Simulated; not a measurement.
Runs of the program on CaS (Oldhamite). The structure is cubic, space group Fm-3m (No. 225). The conventional cell has a = 5.686 Å, b = 5.686 Å, c = 5.686 Å, α = 90.00°, β = 90.00°, γ = 90.00°. Ca (site symmetry m-3m) is surrounded by 6 S at 2.84 Å. Around S (site symmetry m-3m) lie 6 Ca at 2.84 Å.

```tsv
task	level	potentials or basis	k mesh	cutoff (eV)	basis error allowed	gap on the mesh (eV)	pressure (GPa)
single point	HSE06	all-electron PAW datasets made for the crystal	6 × 6 × 6	270	-	(a)	0.4
single point	PBE0	all-electron PAW datasets made for the crystal	6 × 6 × 6	270	-	4.10	0.3
single point	PBEsol	all-electron PAW datasets made for the crystal	6 × 6 × 6	240	-	2.23	-1.6
single point	PBEsol	all-electron LAPW, scalar-relativistic	8 × 8 × 8	167	0.001 eV/atom	2.23	-1.6
```

Alike in all rows: no spin polarisation; cell as given; smearing fermi-dirac 0.05 eV.

Fill in the values left out.

(a) 3.40.

A k mesh can miss the band edges.

The runs don't all hold the same shells in valence.

Run times: 4 timed runs behind this (inputs of 2 atoms) needed 3.3 to 69 s of wall time each, on 1 to 2 threads of AMD EPYC 7R43 (Zen 3) or Arm Neoverse V2. The hosts were shared with other jobs. The program was a development build.
